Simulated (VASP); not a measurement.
## SrFeO2 under changes of volume

One of the cells (14.114 Å³/atom); the others are scaled copies at fixed shape and fractional positions:

```xyz
4
Lattice="4.0175 0.0000 0.0000 0.0000 4.0175 0.0000 0.0000 0.0000 3.4978" Properties=species:S:1:pos:R:3 pbc="T T T"
Sr    2.0088    2.0088    1.7489
Fe    0.0000    0.0000    0.0000
O     0.0000    2.0088    0.0000
O     2.0088    0.0000    0.0000
```

| Item | Value |
| --- | --- |
| Program | VASP 6.6.1 |
| Functional | PBE |
| Potentials or basis | VASP PAW PBE potentials, release 64 (Sr_sv, Fe, O) |
| Cutoff | 520 eV |
| k mesh | 7 × 7 × 8 |
| Occupations | fermi-dirac, width 0.05 eV |
| Spin | collinear spin, ferromagnetic start |
| Starting moments | [0.0, 3.0, 0.0, 0.0] μB |

| volume (Å³/atom) | energy over the lowest point (meV/atom) | pressure (GPa) | moment (μB per cell) |
| --- | --- | --- | --- |
| 13.007 | 7.59 | 4.4 | 3.22 |
| 13.284 | 1.74 | 2.0 | 3.30 |
| 13.561 | 0.00 | -0.4 | 3.34 |
| 14.114 | 8.78 | -4.8 | 3.35 |
| 14.391 | 18.58 | -6.6 | 3.36 |
| 14.667 | ? | ? | ? |

Question: What does the run at 14.667 Å³/atom give?

Answer: Energy over the lowest point 31.32 meV/atom; pressure -8.1 GPa; moment 3.39 μB per cell.

Worked out: A Birch-Murnaghan fit of order 3 (a polynomial in V^(-2/3)) to the other rows has its minimum at 13.53 Å³/atom with B0 = V·E''(V) = 115 GPa (rough, since the energies scatter) at fixed shape and positions, which overstates the stiffness. It gives 31.77 meV/atom at 14.667 Å³/atom, against the run's 31.32, and -dE/dV = -8.6 GPa, against -8.1. A parabola through the other rows of the moment, of slope -0.159 μB per Å³/atom there, extrapolates to 3.32 μB, against the run's 3.39.

Energies are extrapolated to zero smearing.

Caveats: a cell with one magnetic atom can't hold antiferromagnetic order, which such compounds often take.

Timing: 6 timed runs behind this (PBE equation of state; inputs of 4 atoms) took 2.1 to 2.6 min of wall time each (median 2.2 min), on one MPI rank of Intel Xeon Platinum 8488C (Sapphire Rapids). Launch command: `mpirun -np 1 vasp_std > vasp.out`. The hosts were shared with other jobs.
